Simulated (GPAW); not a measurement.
# TlI (Pm-3m) in GPAW: notebook

The runs below take TlI through single point, with PBE.

Program: GPAW 26.7.0. These are calculated values, not measurements. Logs are shortened: lines on timing, memory, paths and dates and some standing lists are left out, and cuts for length are marked. The log counts tension as positive stress, the text compression.

### Step 1. Starting point

It takes space group Pm-3m (No. 221, cubic). Conventional cell: a = 4.198 Å, b = 4.198 Å, c = 4.198 Å, α = 90.00°, β = 90.00°, γ = 90.00°. Around Tl (site symmetry m-3m) lie 8 I at 3.64 Å. Around I (site symmetry m-3m) lie 8 Tl at 3.64 Å.

### Step 2. Single point, PBE

The input, run.py:

```python
from ase.dft.bandgap import bandgap
from ase.io import read, write
from ase.units import Bohr, GPa
from gpaw import GPAW, PW
from gpaw.elf import elf_from_dft_calculation

atoms = read('TlI.xyz')

calc = GPAW(mode=PW(600),
            xc='PBE',
            kpts={'size': (6, 6, 6), 'gamma': True},
            occupations={'name': 'methfessel-paxton', 'order': 0, 'width': 0.02},
            nbands=19,
            convergence={'density': 1e-05, 'energy': 1e-05},
            maxiter=150,
            txt='gpaw.txt')
atoms.calc = calc
energy = atoms.get_potential_energy()
forces = atoms.get_forces()
stress = atoms.get_stress()
calc.write('gs.gpw')
write('result.traj', atoms)
print(f'Energy: {energy:.6f} eV')
print('Forces (eV/A):')
print(forces.round(4))
print('Stress (GPa):', (stress / GPa).round(3))
print('Fermi level:', round(calc.get_fermi_level(), 4), 'eV')
print(f'Gap: {bandgap(calc)[0]:.4f} eV, direct: {bandgap(calc, direct=True)[0]:.4f} eV')

# fields on the real-space grid
write('density.cube', atoms, data=calc.get_pseudo_density() * Bohr**3)
write('potential.cube', atoms, data=calc.get_electrostatic_potential())
write('elf.cube', atoms, data=elf_from_dft_calculation(calc).data)
```

The input, TlI.xyz:

```xyz
2
Lattice="4.1980000000 0.0000000000 0.0000000000 0.0000000000 4.1980000000 0.0000000000 0.0000000000 0.0000000000 4.1980000000" Properties=species:S:1:pos:R:3 pbc="T T T"
Tl     0.0000000000      0.0000000000      0.0000000000
I      2.0990000000      2.0990000000      2.0990000000
```

Potentials or basis: GPAW PAW data sets (gpaw-data 1.2.1), pw.

Run with:

```sh
$ OMP_NUM_THREADS=1 python run.py
```

gpaw.txt:

```text
__  _  _
 | _ |_)|_||  |
 |__||  | ||/\| - 26.7.0

Input parameters:
  mode=PW(ecut=600.0),
  convergence={'density': 1e-05, 'energy': 1e-05},
  kpts=MonkhorstPack(size=(6, 6, 6), gamma=True),
  maxiter=150,
  nbands=19,
  occupations=Occupations(name='methfessel-paxton', order=0, width=0.02),
  xc=XC(name='PBE')

Diagonalizing LCAO Hamiltonian
Converting LCAO to pw mode
    .---------.
   /|         |
  / |         |
 *  |         |
 |  |   I     |
 |  .---------.
 | /         /
 |/         /
 Tl--------*

Atoms  # Å, Bohr magnetons
|   | symbol |        x |        y |        z |    initial magnetic moments |
|---|--------|----------|----------|----------|-----------------------------|
| 0 |     Tl | 0.000000 | 0.000000 | 0.000000 | ( 0.0000,  0.0000,  0.0000) |
| 1 |      I | 2.099000 | 2.099000 | 2.099000 | ( 0.0000,  0.0000,  0.0000) |

Unit cell  # Å
| periodic |        x |        y |        z |  lengths |    angles |
|----------|----------|----------|----------|----------|-----------|
|      yes | 4.198000 | 0.000000 | 0.000000 | 4.198000 | 90.000000 |
|      yes | 0.000000 | 4.198000 | 0.000000 | 4.198000 | 90.000000 |
|      yes | 0.000000 | 0.000000 | 4.198000 | 4.198000 | 90.000000 |

Number of symmetries: 48
Symmetry operations  # r_c * U_cc + t_c -> r_c
|    | kind |            matrix            |
|----|------|------------------------------|
|  0 |  E   |  1, 0, 0,  0, 1, 0,  0, 0, 1 |
|  1 |  σ   |  1, 0, 0,  0, 1, 0,  0, 0,-1 |
|  2 |  σ   |  1, 0, 0,  0, 0, 1,  0, 1, 0 |
|  3 |  C4  |  1, 0, 0,  0, 0, 1,  0,-1, 0 |
|  4 |  C4  |  1, 0, 0,  0, 0,-1,  0, 1, 0 |
|  5 |  σ   |  1, 0, 0,  0, 0,-1,  0,-1, 0 |
|  6 |  σ   |  1, 0, 0,  0,-1, 0,  0, 0, 1 |
|  7 |  C2  |  1, 0, 0,  0,-1, 0,  0, 0,-1 |
|  8 |  σ   |  0, 1, 0,  1, 0, 0,  0, 0, 1 |
|  9 |  C2  |  0, 1, 0,  1, 0, 0,  0, 0,-1 |
| 10 |  C3  |  0, 1, 0,  0, 0, 1,  1, 0, 0 |
| 11 |  S6  |  0, 1, 0,  0, 0, 1, -1, 0, 0 |
| 12 |  S6  |  0, 1, 0,  0, 0,-1,  1, 0, 0 |
| 13 |  C3  |  0, 1, 0,  0, 0,-1, -1, 0, 0 |
| 14 |  C4  |  0, 1, 0, -1, 0, 0,  0, 0, 1 |
| 15 |  S4  |  0, 1, 0, -1, 0, 0,  0, 0,-1 |
| 16 |  C3  |  0, 0, 1,  1, 0, 0,  0, 1, 0 |
| 17 |  S6  |  0, 0, 1,  1, 0, 0,  0,-1, 0 |
| 18 |  σ   |  0, 0, 1,  0, 1, 0,  1, 0, 0 |
| 19 |  C4  |  0, 0, 1,  0, 1, 0, -1, 0, 0 |
| 20 |  C2  |  0, 0, 1,  0,-1, 0,  1, 0, 0 |
| 21 |  S4  |  0, 0, 1,  0,-1, 0, -1, 0, 0 |
| 22 |  S6  |  0, 0, 1, -1, 0, 0,  0, 1, 0 |
| 23 |  C3  |  0, 0, 1, -1, 0, 0,  0,-1, 0 |
| 24 |  S6  |  0, 0,-1,  1, 0, 0,  0, 1, 0 |
| 25 |  C3  |  0, 0,-1,  1, 0, 0,  0,-1, 0 |
| 26 |  C4  |  0, 0,-1,  0, 1, 0,  1, 0, 0 |
| 27 |  σ   |  0, 0,-1,  0, 1, 0, -1, 0, 0 |
| 28 |  S4  |  0, 0,-1,  0,-1, 0,  1, 0, 0 |
| 29 |  C2  |  0, 0,-1,  0,-1, 0, -1, 0, 0 |
| 30 |  C3  |  0, 0,-1, -1, 0, 0,  0, 1, 0 |
| 31 |  S6  |  0, 0,-1, -1, 0, 0,  0,-1, 0 |
| 32 |  C4  |  0,-1, 0,  1, 0, 0,  0, 0, 1 |
| 33 |  S4  |  0,-1, 0,  1, 0, 0,  0, 0,-1 |
| 34 |  S6  |  0,-1, 0,  0, 0, 1,  1, 0, 0 |
| 35 |  C3  |  0,-1, 0,  0, 0, 1, -1, 0, 0 |
| 36 |  C3  |  0,-1, 0,  0, 0,-1,  1, 0, 0 |
| 37 |  S6  |  0,-1, 0,  0, 0,-1, -1, 0, 0 |
| 38 |  σ   |  0,-1, 0, -1, 0, 0,  0, 0, 1 |
| 39 |  C2  |  0,-1, 0, -1, 0, 0,  0, 0,-1 |
| 40 |  σ   | -1, 0, 0,  0, 1, 0,  0, 0, 1 |
| 41 |  C2  | -1, 0, 0,  0, 1, 0,  0, 0,-1 |
| 42 |  C2  | -1, 0, 0,  0, 0, 1,  0, 1, 0 |
| 43 |  S4  | -1, 0, 0,  0, 0, 1,  0,-1, 0 |
| 44 |  S4  | -1, 0, 0,  0, 0,-1,  0, 1, 0 |
| 45 |  C2  | -1, 0, 0,  0, 0,-1,  0,-1, 0 |
| 46 |  C2  | -1, 0, 0,  0,-1, 0,  0, 0, 1 |
| 47 |  i   | -1, 0, 0,  0,-1, 0,  0, 0,-1 |

BZ-sampling:
  Number of BZ points: 216
  Number of IBZ points: 20

  Monkhorst-Pack size: [6, 6, 6]
  Monkhorst-Pack shift: [0.08333333333333333, 0.08333333333333333, 0.08333333333333333]

K-points  # in reciprocal-cell coordinates
|     |                                coordinates |     weight |
|-----|--------------------------------------------|------------|
|   0 | (  0.00000000,   0.00000000,   0.00000000) | 0.00462963 |
|   1 | (  0.16666667,   0.00000000,   0.00000000) | 0.02777778 |
|   2 | (  0.16666667,   0.16666667,   0.00000000) | 0.05555556 |
|   3 | (  0.16666667,   0.16666667,   0.16666667) | 0.03703704 |
|   4 | (  0.33333333,   0.00000000,   0.00000000) | 0.02777778 |
|   5 | (  0.33333333,   0.16666667,   0.00000000) | 0.11111111 |
|   6 | (  0.33333333,   0.16666667,   0.16666667) | 0.11111111 |
|   7 | (  0.33333333,   0.33333333,   0.00000000) | 0.05555556 |
|   8 | (  0.33333333,   0.33333333,   0.16666667) | 0.11111111 |
|   9 | (  0.33333333,   0.33333333,   0.33333333) | 0.03703704 |
| ... |                                            |            |
|  19 | (  0.50000000,   0.50000000,   0.50000000) | 0.00462963 |

Plane wave coefficients: 2517
Cutoff: 600.0 eV

Spin-components: 1 (collinear spins)
Bands:           19
Projectors:      11
Spin-degeneracy: 2
Datatype:        complex128

Parallelization:
  kpt:    1
  domain: 1
  band:   1

Density:
  Valence electrons: 20.0
  Components: 1
  Grid points: [24 24 24]
  Charge: 0.0  # |e|

Potential:
  Grid points: [24 24 24]

species:
  Tl:
    name:    Thallium
    Z:       81.0
    valence: 13
    core:    68
    charge:  0.0  # [|e|]
    compensation charges:
      type: gauss
      rc: 0.38  # [Å]
      lmax: 2
    cutoffs:
      filter: 2.11  # [Å]
      core: 2.55  # [Å]
    projectors
    | kind |    occ | energy [eV] | rcut [Å] |
    |------|--------|-------------|----------|
    |   6s |  2.000 |      -9.493 |    1.212 |
    |   6p |  1.000 |      -2.379 |    1.270 |
    |   5d | 10.000 |     -15.517 |    1.191 |
    |    s |        |      17.718 |    1.212 |
    |    p |        |      24.832 |    1.270 |
    |    d |        |      11.695 |    1.191 |

    Using partial waves for Tl as LCAO basis

  I:
    name:    Iodine
    Z:       53.0
    valence: 7
    core:    46
    charge:  0.0  # [|e|]
    compensation charges:
      type: gauss
      rc: 0.37  # [Å]
      lmax: 2
    cutoffs:
      filter: 2.06  # [Å]
      core: 2.90  # [Å]
    projectors
    | kind |    occ | energy [eV] | rcut [Å] |
    |------|--------|-------------|----------|
    |   5s |  2.000 |     -17.382 |    1.164 |
    |   5p |  5.000 |      -7.088 |    1.164 |
    |    s |        |       9.829 |    1.164 |
    |    p |        |      20.123 |    1.164 |
    |    d |        |       0.000 |    1.164 |

    Using partial waves for I as LCAO basis

Reference energy: -743585.775938  # eV

eigensolver:
  PPCG
  Converge bands: occupied
  niter=2

density mixing:
  MSR1-Mixer
  Pratt-step length: 0.05
  Maximum mixing coefficient: 0.75
  Old densities: 10
  SVD Regularization: 0.005
  Good broyden scale: 1.0
  Trust region scale: 1.0
  Backstep threshold: 4.0
  History deletion threshold: 6.0
  Fourier metric: weight=20.0, sigma=0.015

occupation numbers:
  Methfessel-Paxton:
    width: 0.0200  # eV
    order: 0

poisson solver:
  ecut: 4800.0  # eV

xc functional:
  name: PBE with 2 nearest neighbor stencil

convergence criteria:
[... 6 lines left out ...]
|iter     | |      energy | eigst |  dens |
|---------|-|-------------|-------|-------|
|iter:   1| |   -5.365334 | -1.03 |       |
|iter:   2| |   -5.337291 | -2.84 | -1.42 |
|iter:   3| |   -5.227617 | -2.38 | -1.46 |
|iter:   4| |   -5.228401 | -4.14 | -2.04 |
|iter:   5| |   -5.228796 | -4.68 | -2.47 |
|iter:   6| |   -5.228821 | -5.78 | -3.32 |
|iter:   7| |   -5.228823c| -6.77 | -3.89 |
|iter:   8| |   -5.228823c| -8.08c| -4.72 |
|iter:   9| |   -5.228823c| -8.20c| -5.47c|

Converged in 9 steps
Energy contributions relative to reference atoms: (reference = -743585.775938)

Energy contributions:
  Kinetic:          13.180521
  Coulomb:         -13.422700
  Zero:              0.023536
  External:          0.000000
  Xc:               -5.010180
  Entropy:           0.000000
  Spinorbit:         0.000000
  ----------------------------
  Free energy:      -5.228823
  Extrapolated:     -5.228823

dipole moment: (-17.394691, -17.394691, -17.394691)  # |e|*Ang

Fermi level: 4.490
Eigenvalues  # (at kpt = [0.000, 0.000, 0.000])
| band index |      eig [eV] | occ [0-2] |
|------------|---------------|-----------|
|          0 |        -8.145 |     2.000 |
|        ... |               |           |
|          2 |        -6.675 |     2.000 |
|          3 |        -6.570 |     2.000 |
|          4 |        -6.570 |     2.000 |
|          5 |        -6.570 |     2.000 |
|          6 |        -0.807 |     2.000 |
|          7 |         2.612 |     2.000 |
[... 9 lines left out ...]
|         17 |        15.364 |     0.000 |
|         18 |        15.364 |     0.000 |

Gap: 1.584 eV
Transition (v -> c):
  (s=0, k=3, n=9, [0.17, 0.17, 0.17]) -> (s=0, k=19, n=10, [0.50, 0.50, 0.50])
Direct/indirect transitions are different
Direct gap: 1.931 eV
Transition at: (s=0, k=10, n=9, [0.50, 0.00, 0.00])

Forces  # eV/Ang
|       x |       y |       z |
|---------|---------|---------|
| 0.00000 | 0.00000 | 0.00000 |  # Tl   0
| 0.00000 | 0.00000 | 0.00000 |  # I    1

Stress tensor  # eV/Ang^3
|         x |         y |         z |
|-----------|-----------|-----------|
| -0.007205 |  0.000000 |  0.000000 |
|  0.000000 | -0.007205 |  0.000000 |
|  0.000000 |  0.000000 | -0.007205 |

# Writing to gs.gpw (mode='')
```

Wall time 14 s (1 thread of Arm Neoverse V1, shared host); peak memory 0.17 GiB.

What came out:

| Quantity | Value |
| --- | --- |
| Free energy | -5.2288 eV |
| Pressure | 1.2 GPa |
| Band gap on the k mesh | 1.58 eV, indirect (least direct gap 1.93 eV) |

Levels at points of the mesh, in eV from the valence-band top:
```csv
k point,band 8,band 9,band 10,band 11,band 12,band 13
"(0.00, 0.00, 0.00)",-1.02,-1.02,-1.02,5.77,5.77,6.44
"(0.50, 0.00, 0.00)",-0.40,-0.40,-0.06,1.87,4.67,4.67
"(0.50, 0.50, 0.00)",-2.84,-2.84,-0.25,4.73,4.73,6.01
"(0.50, 0.50, 0.50)",-1.80,-1.80,-1.80,1.58,1.58,1.58
```

Caveat: spin-orbit coupling is left out, which as a rule narrows the gap of such compounds by several tenths of an eV.

### Step 3. Single point, PBE

run.py, as its differences from that of step 2:

```diff
@@ -6,3 +6,3 @@
 
-atoms = read('TlI.xyz')
+atoms = read('POSCAR')
 
@@ -11,3 +11,3 @@
             kpts={'size': (6, 6, 6), 'gamma': True},
-            occupations={'name': 'methfessel-paxton', 'order': 0, 'width': 0.02},
+            occupations={'name': 'methfessel-paxton', 'order': 0, 'width': 0.1},
             nbands=19,
```

The input, POSCAR:

```
TlI
1.0
    4.1980000000      0.0000000000      0.0000000000
    0.0000000000      4.1980000000      0.0000000000
    0.0000000000      0.0000000000      4.1980000000
Tl I
1 1
Direct
    0.0000000000      0.0000000000      0.0000000000
    0.5000000000      0.5000000000      0.5000000000
```

Potentials or basis: GPAW PAW data sets (gpaw-data 1.2.1), pw.

Run with:

```sh
$ OMP_NUM_THREADS=1 python run.py
```

gpaw.txt:

```text
__  _  _
 | _ |_)|_||  |
 |__||  | ||/\| - 26.7.0

Input parameters:
  mode=PW(ecut=600.0),
  convergence={'density': 1e-05, 'energy': 1e-05},
  kpts=MonkhorstPack(size=(6, 6, 6), gamma=True),
  maxiter=150,
  nbands=19,
  occupations=Occupations(name='methfessel-paxton', order=0, width=0.1),
  xc=XC(name='PBE')

Diagonalizing LCAO Hamiltonian
Converting LCAO to pw mode
    .---------.
   /|         |
  / |         |
 *  |         |
 |  |   I     |
 |  .---------.
 | /         /
 |/         /
 Tl--------*

Atoms  # Å, Bohr magnetons
|   | symbol |        x |        y |        z |    initial magnetic moments |
|---|--------|----------|----------|----------|-----------------------------|
| 0 |     Tl | 0.000000 | 0.000000 | 0.000000 | ( 0.0000,  0.0000,  0.0000) |
| 1 |      I | 2.099000 | 2.099000 | 2.099000 | ( 0.0000,  0.0000,  0.0000) |

Unit cell  # Å
| periodic |        x |        y |        z |  lengths |    angles |
|----------|----------|----------|----------|----------|-----------|
|      yes | 4.198000 | 0.000000 | 0.000000 | 4.198000 | 90.000000 |
|      yes | 0.000000 | 4.198000 | 0.000000 | 4.198000 | 90.000000 |
|      yes | 0.000000 | 0.000000 | 4.198000 | 4.198000 | 90.000000 |

Number of symmetries: 48
Symmetry operations  # r_c * U_cc + t_c -> r_c
|    | kind |            matrix            |
|----|------|------------------------------|
|  0 |  E   |  1, 0, 0,  0, 1, 0,  0, 0, 1 |
|  1 |  σ   |  1, 0, 0,  0, 1, 0,  0, 0,-1 |
|  2 |  σ   |  1, 0, 0,  0, 0, 1,  0, 1, 0 |
|  3 |  C4  |  1, 0, 0,  0, 0, 1,  0,-1, 0 |
|  4 |  C4  |  1, 0, 0,  0, 0,-1,  0, 1, 0 |
|  5 |  σ   |  1, 0, 0,  0, 0,-1,  0,-1, 0 |
|  6 |  σ   |  1, 0, 0,  0,-1, 0,  0, 0, 1 |
|  7 |  C2  |  1, 0, 0,  0,-1, 0,  0, 0,-1 |
|  8 |  σ   |  0, 1, 0,  1, 0, 0,  0, 0, 1 |
|  9 |  C2  |  0, 1, 0,  1, 0, 0,  0, 0,-1 |
| 10 |  C3  |  0, 1, 0,  0, 0, 1,  1, 0, 0 |
| 11 |  S6  |  0, 1, 0,  0, 0, 1, -1, 0, 0 |
| 12 |  S6  |  0, 1, 0,  0, 0,-1,  1, 0, 0 |
| 13 |  C3  |  0, 1, 0,  0, 0,-1, -1, 0, 0 |
| 14 |  C4  |  0, 1, 0, -1, 0, 0,  0, 0, 1 |
| 15 |  S4  |  0, 1, 0, -1, 0, 0,  0, 0,-1 |
| 16 |  C3  |  0, 0, 1,  1, 0, 0,  0, 1, 0 |
| 17 |  S6  |  0, 0, 1,  1, 0, 0,  0,-1, 0 |
| 18 |  σ   |  0, 0, 1,  0, 1, 0,  1, 0, 0 |
| 19 |  C4  |  0, 0, 1,  0, 1, 0, -1, 0, 0 |
| 20 |  C2  |  0, 0, 1,  0,-1, 0,  1, 0, 0 |
| 21 |  S4  |  0, 0, 1,  0,-1, 0, -1, 0, 0 |
| 22 |  S6  |  0, 0, 1, -1, 0, 0,  0, 1, 0 |
| 23 |  C3  |  0, 0, 1, -1, 0, 0,  0,-1, 0 |
| 24 |  S6  |  0, 0,-1,  1, 0, 0,  0, 1, 0 |
| 25 |  C3  |  0, 0,-1,  1, 0, 0,  0,-1, 0 |
| 26 |  C4  |  0, 0,-1,  0, 1, 0,  1, 0, 0 |
| 27 |  σ   |  0, 0,-1,  0, 1, 0, -1, 0, 0 |
| 28 |  S4  |  0, 0,-1,  0,-1, 0,  1, 0, 0 |
| 29 |  C2  |  0, 0,-1,  0,-1, 0, -1, 0, 0 |
| 30 |  C3  |  0, 0,-1, -1, 0, 0,  0, 1, 0 |
| 31 |  S6  |  0, 0,-1, -1, 0, 0,  0,-1, 0 |
[... 105 lines left out ...]
    |   5s |  2.000 |     -17.382 |    1.164 |
    |   5p |  5.000 |      -7.088 |    1.164 |
    |    s |        |       9.829 |    1.164 |
    |    p |        |      20.123 |    1.164 |
    |    d |        |       0.000 |    1.164 |

    Using partial waves for I as LCAO basis

Reference energy: -743585.775938  # eV

eigensolver:
  PPCG
  Converge bands: occupied
  niter=2

density mixing:
  MSR1-Mixer
  Pratt-step length: 0.05
  Maximum mixing coefficient: 0.75
  Old densities: 10
  SVD Regularization: 0.005
  Good broyden scale: 1.0
  Trust region scale: 1.0
  Backstep threshold: 4.0
  History deletion threshold: 6.0
  Fourier metric: weight=20.0, sigma=0.015

occupation numbers:
  Methfessel-Paxton:
    width: 0.1000  # eV
    order: 0

poisson solver:
  ecut: 4800.0  # eV

xc functional:
  name: PBE with 2 nearest neighbor stencil

convergence criteria:
[... 6 lines left out ...]
|iter     | |      energy | eigst |  dens |
|---------|-|-------------|-------|-------|
|iter:   1| |   -5.365334 | -1.03 |       |
|iter:   2| |   -5.337291 | -2.84 | -1.42 |
|iter:   3| |   -5.227617 | -2.38 | -1.46 |
|iter:   4| |   -5.228401 | -4.14 | -2.04 |
|iter:   5| |   -5.228796 | -4.68 | -2.47 |
|iter:   6| |   -5.228821 | -5.78 | -3.32 |
|iter:   7| |   -5.228823c| -6.77 | -3.89 |
|iter:   8| |   -5.228823c| -8.08c| -4.72 |
|iter:   9| |   -5.228823c| -8.20c| -5.47c|

Converged in 9 steps
Energy contributions relative to reference atoms: (reference = -743585.775938)

Energy contributions:
  Kinetic:          13.180521
  Coulomb:         -13.422700
  Zero:              0.023536
  External:          0.000000
  Xc:               -5.010180
  Entropy:          -0.000000
  Spinorbit:         0.000000
  ----------------------------
  Free energy:      -5.228823
  Extrapolated:     -5.228823

dipole moment: (-17.394691, -17.394691, -17.394691)  # |e|*Ang

Fermi level: 4.490
Eigenvalues  # (at kpt = [0.000, 0.000, 0.000])
| band index |      eig [eV] | occ [0-2] |
|------------|---------------|-----------|
|          0 |        -8.145 |     2.000 |
|        ... |               |           |
|          2 |        -6.675 |     2.000 |
|          3 |        -6.570 |     2.000 |
|          4 |        -6.570 |     2.000 |
|          5 |        -6.570 |     2.000 |
|          6 |        -0.807 |     2.000 |
|          7 |         2.612 |     2.000 |
[... 9 lines left out ...]
|         17 |        15.364 |     0.000 |
|         18 |        15.364 |     0.000 |

Gap: 1.584 eV
Transition (v -> c):
  (s=0, k=3, n=9, [0.17, 0.17, 0.17]) -> (s=0, k=19, n=10, [0.50, 0.50, 0.50])
Direct/indirect transitions are different
Direct gap: 1.931 eV
Transition at: (s=0, k=10, n=9, [0.50, 0.00, 0.00])

Forces  # eV/Ang
|       x |       y |       z |
|---------|---------|---------|
| 0.00000 | 0.00000 | 0.00000 |  # Tl   0
| 0.00000 | 0.00000 | 0.00000 |  # I    1

Stress tensor  # eV/Ang^3
|         x |         y |         z |
|-----------|-----------|-----------|
| -0.007205 |  0.000000 |  0.000000 |
|  0.000000 | -0.007205 |  0.000000 |
|  0.000000 |  0.000000 | -0.007205 |

# Writing to gs.gpw (mode='')
```

It took 14 s on 1 thread of Arm Neoverse V1, shared host; peak memory 0.17 GiB.

Results:

```
Free energy            : -5.2288 eV
Pressure               : 1.2 GPa
Band gap on the k mesh : 1.58 eV, indirect (least direct gap 1.93 eV)
```

Levels at points of the mesh, in eV from the valence-band top:
| k point | band 7 | band 8 | band 9 | band 10 | band 11 | band 12 | band 13 | band 14 |
| --- | --- | --- | --- | --- | --- | --- | --- | --- |
| (0.00, 0.00, 0.00) | -4.43 | -1.02 | -1.02 | -1.02 | 5.77 | 5.77 | 6.44 | 6.44 |
| (0.50, 0.00, 0.00) | -5.58 | -0.40 | -0.40 | -0.06 | 1.87 | 4.67 | 4.67 | 6.71 |
| (0.50, 0.50, 0.00) | -4.14 | -2.84 | -2.84 | -0.25 | 4.73 | 4.73 | 6.01 | 6.88 |
| (0.50, 0.50, 0.50) | -3.38 | -1.80 | -1.80 | -1.80 | 1.58 | 1.58 | 1.58 | 12.75 |

Caveat: spin-orbit coupling is left out, which as a rule narrows the gap of such compounds by several tenths of an eV. Expect the measured gap to be larger: semilocal functionals such as PBE lack the derivative discontinuity.
